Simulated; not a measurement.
# AgI: frozen-core PAW against all-electron methods

```
CELL_PARAMETERS angstrom
0.00000 3.12451 3.03350
3.12451 0.00000 3.03350
3.12451 3.12451 0.00000
ATOMIC_POSITIONS crystal
Ag 0.00000 0.00000 0.00000
I 0.50000 0.50000 0.50000
```

Atoms are numbered in the order listed.

The cell is COD entry 1509386, as deposited and not checked against the literature; nothing was relaxed. The listed cell was then made from it by scaling, straining or moving an atom.

No spin–orbit coupling, which matters for the heavy atoms here.

Methods: DFT, PBEsol, PAW with the program's default frozen-core files, scalar-relativistic; DFT, PBEsol, all-electron PAW with datasets made for the crystal, scalar-relativistic; DFT, PBEsol, all-electron LAPW, scalar-relativistic.

For PAW: a Γ-centred 8×8×8 k mesh, Fermi–Dirac smearing of 0.02 eV, cutoff 420 eV, no spin polarisation; the PAW files were made with PBE, and the program remakes their frozen cores for this functional. The crystal-made all-electron datasets (AE datasets) take a cutoff of 240 eV at this cell. LAPW targets a basis error of 0.25 meV/atom. The runs share mesh, smearing and spin set-up. Plane-wave (PAW) pressures include the program's estimate of the Pulay term.

Stress and pressure are positive in compression.

The change that made this cell: equal xx and yy strain of +3 %.

No spin–orbit coupling: at heavy atoms the gradients can be off by tens of per cent for that reason.

```tsv
quantity	PAW	AE datasets	LAPW
pressure (GPa)	-3.50	-3.50	-3.50
stress xx (GPa)	-3.62	-3.61	-3.61
stress zz (GPa)	-3.27	-3.27	-3.26
band gap (eV)	0.529	0.529	0.529
field gradient Vzz at Ag1 (10²¹ V/m²)	-1.11	-1.13	–
field gradient Vzz at I2 (10²¹ V/m²)	4.65	4.68	–
```

Timing: 3 timed runs behind this (inputs of 2 atoms) took 4.5 to 20 s of wall time each, on one thread of Intel Xeon Platinum 8375C (Ice Lake). Launch command: `dft run input.yaml --threads 1 --pin off --max-ram 3072MiB --backend cpu --events-out ev --progress --plain --runs-dir out`. The hosts were shared, so the times are rough. The program was a development build.
